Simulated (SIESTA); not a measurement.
TePd under changes of volume

One of the cells (21.594 Å³/atom); the others are scaled copies at fixed shape and fractional positions:

```
Te Pd
1.0
     4.17960    0.00000    0.00000
    -2.08980    3.61964    0.00000
     0.00000    0.00000    5.70946
Te Pd
2 2
Direct
  0.66667 0.33333 0.75000
  0.33333 0.66667 0.25000
  0.00000 0.00000 0.50000
  0.00000 0.00000 0.00000
```

* Program: SIESTA 5.4.2
* Functional: PBEsol
* Potentials or basis: PseudoDojo 0.4 standard (PBEsol files)
* Basis: DZP (energy shift 0.003 Ry; two zetas on semicore shells)
* Grid cutoff: 800 Ry
* Energy shift: 0.003 Ry
* k mesh: 7 × 7 × 5
* Occupations: fermi-dirac, width 0.05 eV
* Spin: no spin polarisation

```csv
volume (Å³/atom),energy over the lowest point (meV/atom),pressure (GPa)
19.900,?,?
20.324,24.12,7.2
20.747,9.14,4.2
21.594,0.00,-0.6
22.018,4.67,-2.8
22.441,14.62,-4.6
```

Q: What does the run at 19.900 Å³/atom give?

A: Energy over the lowest point 47.68 meV/atom; pressure 10.7 GPa.

Worked out: A Birch-Murnaghan fit of order 3 (a polynomial in V^(-2/3)) to the other rows has its minimum at 21.47 Å³/atom with B0 = V·E''(V) = 117 GPa and B' = 4.0 at fixed shape and positions, which overstates the stiffness. It gives 47.11 meV/atom at 19.900 Å³/atom, against the run's 47.68, and -dE/dV = 10.3 GPa, against 10.7.

Energies are extrapolated to zero smearing.

Caveats: the basis of atomic orbitals isn't converged, which shifts pressures, moduli and gaps.

Time and hardware: 6 timed runs behind this (PBEsol single point; inputs of 4 atoms) took 71 to 78 s of wall time each (median 74 s), on one thread of Arm Neoverse V2. Launch command of the longest: `siesta TePd.fdf > TePd.out 2>&1`. The hosts were shared, so the times are rough.
